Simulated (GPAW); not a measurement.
The system is Pt.

```xyz
1
Lattice="0.0000 1.9609 1.9609 1.9609 0.0000 1.9609 1.9609 1.9609 0.0000" Properties=species:S:1:pos:R:3 pbc="T T T"
Pt    0.0000    0.0000    0.0000
```

- Program: GPAW 26.7.0
- Task: relaxation of cell and atoms
- Functional: PBEsol
- Dispersion: D3
- Potentials or basis: PAW data sets generated in the run's folder for this functional
- Cutoff: 600 eV
- Basis: pw
- k mesh: 12 × 12 × 12
- Occupations: fermi-dirac, width 0.05 eV
- Spin: no spin polarisation

At the start: pressure -8.9 GPa; volume 15.08 Å³/atom.

**Question.** How do energy, volume and symmetry change on relaxing?

**Answer.** Over 3 steps the energy falls by 13.4 meV/atom and the volume is 14.62 Å³/atom (-3.1 %); space group Fm-3m (No. 225, to 0.05 Å).

Step by step:
| step | energy change (eV) | largest force (eV/Å) | pressure (GPa) | volume (Å³) |
| --- | --- | --- | --- | --- |
| 1 | 0.0000 | 0.0000 | -8.86 | 15.08 |
| 2 | -0.0132 | 0.0000 | 1.32 | 14.55 |
| 3 | -0.0134 | 0.0000 | -0.07 | 14.62 |

Final structure:
```xyz
1
Lattice="0.0000 1.9406 1.9406 1.9406 0.0000 1.9406 1.9406 1.9406 0.0000" Properties=species:S:1:pos:R:3 pbc="T T T"
Pt    0.0000    0.0000    0.0000
```

Caveat: the real-space grid changes only in steps as the cell moves; pairwise dispersion overbinds metals, which lowers pressure and volume.

The PBEsol+D3 cell relaxation behind this took 33 s on one thread of Arm Neoverse V1. The host was shared with other jobs.
